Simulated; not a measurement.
Defect calculation, host SnS₂

All numbers below come from DFT PBE, scalar-relativistic, plane waves, PAW. (420 eV cutoff, 2×2×2 k-mesh, shifted by half a step, Gaussian smearing of 0.01 eV, collinear spin)

Host crystal, relaxed:

```cif
data_structure
_symmetry_space_group_name_H-M 'P 1'
_symmetry_Int_Tables_number 1
_cell_length_a 3.7031
_cell_length_b 3.7031
_cell_length_c 6.8277
_cell_angle_alpha 90.000
_cell_angle_beta 90.000
_cell_angle_gamma 120.000
_cell_volume 81.08
loop_
_atom_site_label
_atom_site_type_symbol
_atom_site_fract_x
_atom_site_fract_y
_atom_site_fract_z
_atom_site_occupancy
Sn1 Sn 0.00000 0.00000 0.00000 1
S1 S 0.33333 0.66667 0.21645 1
S2 S 0.66667 0.33333 0.78355 1
```

Supercell of 36 atoms, rows in host cell vectors: -2 0 -1; 2 2 -1; 0 -2 -1. Atoms relax at the host's cell from a start displaced at random by 0.05 Å near the defect, so other minima may exist. The cell is small, so energies carry finite-size errors of tenths of an eV. The host's Kohn–Sham gap is 1.53 eV. Atoms are taken from and returned to the elements' standard states. Charged cells are corrected for image charges with the computed static dielectric tensor (mean 12.3) and aligned with the host's potential at far atoms (alignment terms reach 0.04 eV). No band-filling term is added, and the Fermi level counts from the host's valence band top.

Spin-orbit coupling is left out, which matters for the bands and energies of heavy elements. Starting moments were lost in some runs.

The defect is a foreign atom on a Sn site at (0.000, 0.000, 0.000) of the host cell.

```json
{"charge": "+1", "E_f at the valence band top (eV)": "0.11", "over the neutral state (eV)": "0.00", "moment (μB)": "0.00", "largest move (Å)": "0.31", "atoms near the site": "3 S at 2.31 Å, 2 S at 2.44 Å, 1 S at 2.45 Å"}
{"charge": "0", "E_f at the valence band top (eV)": "0.11", "over the neutral state (eV)": "0.00", "moment (μB)": "1.00", "largest move (Å)": "0.25", "atoms near the site": "3 S at 2.36 Å, 3 S at 2.41 Å"}
{"charge": "-1", "E_f at the valence band top (eV)": "0.61", "over the neutral state (eV)": "0.50", "moment (μB)": "0.00", "largest move (Å)": "0.21", "atoms near the site": "3 S at 2.38 Å, 3 S at 2.39 Å"}
```

Among the charges computed the stable one is +1 at the valence band top, changing to 0 at 0.00 eV, changing to -1 at 0.50 eV.

Task: Which element is it? Judge by the nearest distance in charge 0 and covalent radii.
A. Hf
B. V
C. Rb
D. Ta
E. Ir

Result: E. The nearest neighbour is S at 2.36 Å, and the summed covalent radii with S are 2.80 Å for Hf, 2.46 Å for Ir, 3.25 Å for Rb, 2.75 Å for Ta, 2.58 Å for V, so Ir fits best. Bonds can miss such sums by a tenth of an ångström or more.

Timing: 7 of the runs behind this took 6.6 s to 28 min of wall time each (median 25 s), on 1 to 10 threads of Arm Neoverse V1 or Intel Xeon Platinum 8259CL (Skylake/Cascade Lake), where recorded. Of these: PBE single point, 14 s on 4 threads; PBE relaxation (3 runs), 9.9 to 28 min each on 4 threads. Launch command of the longest: `dft run input.yaml --threads 4 --pin off --max-ram 10240MiB --backend cpu --events-out ev --progress --plain --runs-dir out`. Each time covers all that its run computed. Some machines were shared, so the times are rough. The program was a development build.
